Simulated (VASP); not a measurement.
Input of a VASP 6.6.1 run:

The input INCAR:

```
SYSTEM = BeCo
PREC = Accurate ; ENCUT = 520
EDIFF = 1E-6 ; ISMEAR = 0
SIGMA = 0.1 ; LREAL = .FALSE.
LASPH = .TRUE. ; NELM = 150
ALGO = Normal ; ISIF = 2
LWAVE = .FALSE. ; LCHARG = .FALSE.
ISPIN = 2 ; MAGMOM = 0 0.47
LORBIT = 11 ; LMAXMIX = 4
GGA = PE ; NBANDS = 16
```

File KPOINTS:

```
Automatic mesh
0
G
  16 16 16
  0 0 0
```

POSCAR

```
BeCo
1.0
    2.5928034404      0.0000000000      0.0000000000
    0.0000000000      2.5928034404      0.0000000000
    0.0000000000      0.0000000000      2.5928034404
Be Co
1 1
Direct
    0.0000000000      0.0000000000      0.0000000000
    0.5000000000      0.5000000000      0.5000000000
```

Potentials or basis: VASP PAW PBE potentials, release 64 (Be, Co).

Launch:

```console
$ cat potpaw_PBE.64/Be/POTCAR potpaw_PBE.64/Co/POTCAR > POTCAR
$ mpirun -np 1 vasp_std > vasp.out
```

(1) What does it give for the site moments?

(2) What does it give for the pressure?

## Answers

(1) Be -0.03; Co +0.42 μB.

(2) -0.1 GPa.

The PBE single point behind this (2 atoms in its input) took 55 s on one MPI rank of Intel Xeon Platinum 8259CL (Skylake/Cascade Lake). The host was shared with other jobs, which can slow a run.
